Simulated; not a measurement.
## Band topology of TaAs2 with spin–orbit coupling — the program, plane waves and PAW

Space group C2/m (No. 12), 6 atoms in the cell of the first input below: a = 5.001 Å, b = 5.001 Å, c = 7.804 Å, α = 117.76°, β = 117.76°, γ = 39.76°.

The structure comes from the Materials Project database of computed cells (whether it is a measured phase wasn't checked), with its volume kept and shape and atoms relaxed (pressure 1.7 GPa with this functional, without spin–orbit coupling). Functional: PBE.

Input:

```yaml
crystal:
  lattice:
    - [4.7033320608, -1.7006412105, 0.0088181211]
    - [4.7033320608, 1.7006412105, 0.0088181211]
    - [-3.8780191877, 0.0, 6.7717287366]
  atoms:
    - { symbol: As, position: [0.1401795146, 0.1401795146, 0.5274352549] }
    - { symbol: As, position: [0.8598204854, 0.8598204854, 0.4725647451] }
    - { symbol: As, position: [0.5943943804, 0.5943943804, 0.8918334544] }
    - { symbol: As, position: [0.4056056196, 0.4056056196, 0.1081665456] }
    - { symbol: Ta, position: [0.8429603908, 0.8429603908, 0.8046468649] }
    - { symbol: Ta, position: [0.1570396092, 0.1570396092, 0.1953531351] }
basis:
  ecutwfc: 420
  ecutrho_ratio: 4
kpoints:
  mp_grid: { grid: [6, 6, 4] }
hamiltonian:
  xc: pbe
scf:
  occupations: { method: gaussian, width: 0.05 }
output:
  forces: true
  stress: true
  eigenvalues: true
  populations: true
  topological_invariants: true
magnetization:
  noncollinear: true
  spin_orbit: true
```

```bash
dft run input.yaml --threads 8 --pin off --max-ram 15360MiB --backend cpu --events-out ev --progress --plain --runs-dir out
```

Time: 94 s on 8 threads of AMD EPYC 9R45 96-Core Processor (Zen 5), with other jobs on the host, peak memory 5 GiB.

Without spin–orbit coupling the gap on a 10×10×4 mesh is 0.00 eV (the bands touch or overlap there). With it, in a separate run (self-consistent on 8×8×4, bands on 12×12×6), the bands overlap in energy by 0.33 eV (an overlap on a mesh is a lower bound, as the extrema may lie between its points). The indices are those of the lowest 86 bands, and their direct separation from the next band is open.

Odd-parity bands among them at the eight time-reversal-invariant momenta (inversion centre at 0.000 0.000 0.000):

```csv
k,odd bands
0.0 0.0 0.0,40
0.0 0.0 0.5,44
0.0 0.5 0.0,42
0.0 0.5 0.5,44
0.5 0.0 0.0,42
0.5 0.0 0.5,44
0.5 0.5 0.0,42
0.5 0.5 0.5,42
```

**Question.** What are the Z2 indices by the rule of Fu and Kane?

**Answer.** Each Kramers pair counts once, so δ = (−1)^(odd bands / 2): +, +, −, +, −, +, −, −. The product of all eight gives ν0, the products over the planes k_i = 1/2 the weak indices: (0;111). The Wilson-loop planes give (0;111).

**Question.** The cell is scaled in volume by 0.96 and 1.05 with the atoms carried along. Do the indices change?

**Answer.** No.

```
volume ratio  pressure with spin–orbit coupling (GPa)  smallest direct separation sampled (eV)            at k  separation       Z2
        0.96                                      8.3                                    0.118  0.44 0.56 0.44        open  (0;111)
        1.00                                      1.7                                    0.118  0.45 0.56 0.41        open  (0;111)
        1.05                                     -4.9                                    0.115  0.44 0.56 0.41        open  (0;111)
```

Caveats: atoms feel forces of up to 0.26 eV/Å at volume ratio 0.96; atoms feel forces of up to 0.26 eV/Å at volume ratio 1.05; bands overlap in energy, so the bands counted are not the filled states; semilocal functionals can invert narrow gaps falsely; the k-mesh was not tested.

TaAs2 comes out as a semimetal whose lower band manifold carries weak but no strong topology. A direct separation at every k is compatible with an overlap of 0.33 eV because the band extrema lie at different momenta, so electron and hole pockets remain. The states near the Fermi level are expected to be mainly Ta 5d hybridised with As 4p. Spin–orbit coupling, strongest on Ta, probably separates bands that would otherwise cross, while the parity pattern reflects the order of the bands at the invariant momenta.

The smallest sampled separation hardly changes between the three volumes and stays in the same region of k-space, which suggests that uniform compression or expansion shifts the bands on either side of it nearly together. The weak indices imply an even number of surface Dirac cones on suitable faces, but these may be hidden among projected bulk states and would not dominate transport. The trivial strong index does not rule out crystalline topology protected by the mirror or twofold axis.
